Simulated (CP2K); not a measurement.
Crystal: KNbO3.

```
CELL_PARAMETERS angstrom
4.02918 0.00000 0.00000
0.00000 4.02918 0.00000
0.00000 0.00000 4.02918
ATOMIC_POSITIONS crystal
Nb 0.50000 0.50000 0.50000
K 0.00000 0.00000 0.00000
O 0.50000 0.50000 0.00000
O 0.50000 0.00000 0.50000
O 0.00000 0.50000 0.50000
```

Measurements of this composition are mostly on another form, of space group No. 38.

Base run:

| Property | Result |
| --- | --- |
| Program | CP2K 2026.2 |
| Functional | MS2 |
| Potentials or basis | POTENTIAL_UZH Nb GTH-PBE-q13, K GTH-PBE-q9, O GTH-PBE-q6; DZVP-MOLOPT-PBE-GTH basis |
| Density cutoff | 11565 eV |
| k mesh | 7 × 7 × 7 |
| Occupations | fermi-dirac, width 0.05 eV |
| Spin | no spin polarisation |

Its results: band gap on the k mesh 1.78 eV, indirect (least direct gap 2.47 eV); pressure -2.2 GPa.

After a change of settings the same cell gave: band gap on the k mesh 1.44 eV, indirect (least direct gap 2.09 eV); pressure -3.2 GPa. Which change was it?
A. functional from MS2 to revPBE
B. functional from MS2 to LDA
C. functional from MS2 to PBEsol
D. functional from MS2 to optB88-vdW

C.

MS2 gives the wider gap, since meta-GGAs in the generalised Kohn-Sham scheme recover part of the derivative discontinuity.

Caveats: the potentials were made for another functional, which shifts forces and pressure; an odd mesh through Γ misses points on the zone boundary, where band edges often lie; the basis of atomic orbitals isn't converged, which shifts pressures, moduli and gaps.

Runs at the PBE level aren't shown here.

Run times: 6 timed runs behind this (inputs of 5 atoms) took 2.3 to 5.8 min of wall time each (median 2.4 min), on one thread of Arm Neoverse N1. For example: LDA single point, 2.3 min; PBEsol single point, 2.4 min; revPBE single point, 2.5 min; optB88-vdW single point, 3.3 min; MS2 single point, 5.8 min. Launch command: `OMP_NUM_THREADS=1 cp2k.psmp -i knbo3_scf.inp -o knbo3_scf.out`. Each time covers all that its run computed. The hosts were shared with other jobs.
